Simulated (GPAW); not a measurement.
Runs of GPAW 26.7.0 on MgO2. Symmetry: Pa-3, No. 205, cubic system. Conventional cell: a = 4.829 Å, b = 4.829 Å, c = 4.829 Å, α = 90.00°, β = 90.00°, γ = 90.00°. Around Mg (site symmetry -3) lie 6 O at 2.07 Å. Around O (site symmetry 3) lie 1 O at 1.50 Å. The cell is a database's computed one.

| level | gap on the mesh (eV) | pressure (GPa) | relaxed volume (Å³/atom) | largest force (eV/Å) |
| --- | --- | --- | --- | --- |
| PBEsol+D3(BJ) | 4.04 | 0.0 | 9.30 | 0.01 |
| PBEsol+D3 | 4.00 | 0.1 | 9.38 | 0.01 |
| PBEsol | 3.97 | 0.0 | 9.48 | - |
| PBEsol+D4 | 4.00 | 0.1 | 9.38 | 0.01 |
| PBEsol+D3(BJ)+ATM | (a) | -0.1 | (b) | 0.02 |

Alike in all rows: task relaxation of cell and atoms; potentials or basis PAW data sets generated in the run's folder for this functional, pw; no spin polarisation; cell relaxed; k mesh 4 × 4 × 4; cutoff (eV) 800; smearing fermi-dirac 0.05 eV.

**Question.** Fill in the values left out.

**Answer.** (a) 4.02; (b) 9.33.

Caveats: the real-space grid changes only in steps as the cell moves.

A k mesh can miss the band edges.

Time and hardware: 5 timed runs behind this (inputs of 12 atoms) took 4.9 to 11 min of wall time each (median 7.8 min), on one thread of Arm Neoverse V1. Among them: PBEsol+D3 cell relaxation, 4.9 min; PBEsol cell relaxation, 11 min. This isn't a like-for-like benchmark. The hosts were shared with other jobs, which can slow a run.
